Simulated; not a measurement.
Runs of the program on SiO2. It takes space group I-42d (No. 122, tetragonal). Conventional cell: a = 4.955 Å, b = 4.955 Å, c = 7.311 Å, α = 90.00°, β = 90.00°, γ = 90.00°. Si (site symmetry -4) has 4 O at 1.61 Å as nearest neighbours. Around O (site symmetry 2) lie 2 Si at 1.61 Å. The cell comes from a database or a generator and needn't be the stable form of this composition.

```tsv
task	level	cutoff (eV)	basis error allowed	gap on the mesh (eV)	pressure (GPa)	largest force (eV/Å)
band structure	r2SCAN	510	0.002 eV/atom	6.55	(b)	0.01
single point	PBEsol	554	0.001 eV/atom	5.90	2.1	0.14
band structure	PBEsol	510	0.002 eV/atom	5.90	2.1	0.14
band structure	LDA	511	0.002 eV/atom	5.71	-1.4	(a)
```

Alike in all rows: potentials or basis all-electron LAPW, scalar-relativistic; no spin polarisation; cell as given; k mesh 8 × 8 × 8; smearing fermi-dirac 0.05 eV.

Task: Fill in the values left out.

Result: (a) 0.08; (b) 0.0.

A k mesh can miss the band edges.

Time and hardware: 4 timed runs behind this (inputs of 6 atoms) took 34 to 55 s of wall time each, on 4 threads of Intel Xeon 6975P-C (Granite Rapids) or Intel Xeon Platinum 8259CL (Skylake/Cascade Lake). The hosts were shared with other jobs. The program was a development build.
